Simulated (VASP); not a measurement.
**CuPd under changes of volume**

One of the cells (12.735 Å³/atom); the others are scaled copies at fixed shape and fractional positions:

```
Pd Cu
1.0
     1.32715    0.76623    4.17447
    -1.32715    0.76623    4.17447
     0.00000   -1.53246    4.17447
Pd Cu
1 1
Direct
  0.50000 0.50000 0.50000
  0.00000 0.00000 0.00000
```

The cell comes from a database or a generator and needn't be the stable form of this composition.

```yaml
Program: VASP 6.6.1
Functional: LDA
Potentials_or_basis: VASP PAW LDA potentials, release 64 (Pd, Cu)
Cutoff: 520 eV
k_mesh: 10 × 10 × 10
Occupations: fermi-dirac, width 0.05 eV
Spin: no spin polarisation
```

```tsv
volume (Å³/atom)	energy over the lowest point (meV/atom)	pressure (GPa)
12.226	?	?
12.480	3.60	4.6
12.735	0.00	0.3
12.990	2.94	-3.8
13.244	11.62	-7.2
```

Task: What does the run at 12.226 Å³/atom give?

Result: Energy over the lowest point 14.59 meV/atom; pressure 9.4 GPa.

Worked out: A Birch-Murnaghan fit of order 2 (a polynomial in V^(-2/3)) to the other rows has its minimum at 12.74 Å³/atom with B0 = V·E''(V) = 202 GPa at fixed shape and positions, which overstates the stiffness. It gives 14.26 meV/atom at 12.226 Å³/atom, against the run's 14.59, and -dE/dV = 9.1 GPa, against 9.4.

Energies are extrapolated to zero smearing.

Cost: 5 timed runs behind this (LDA equation of state; inputs of 2 atoms) needed 67 to 77 s of wall time each (median 72 s), on one MPI rank of Intel Xeon Platinum 8259CL (Skylake/Cascade Lake). Launch command: `mpirun -np 1 vasp_std > vasp.out`. The hosts were shared with other jobs, which can slow a run.
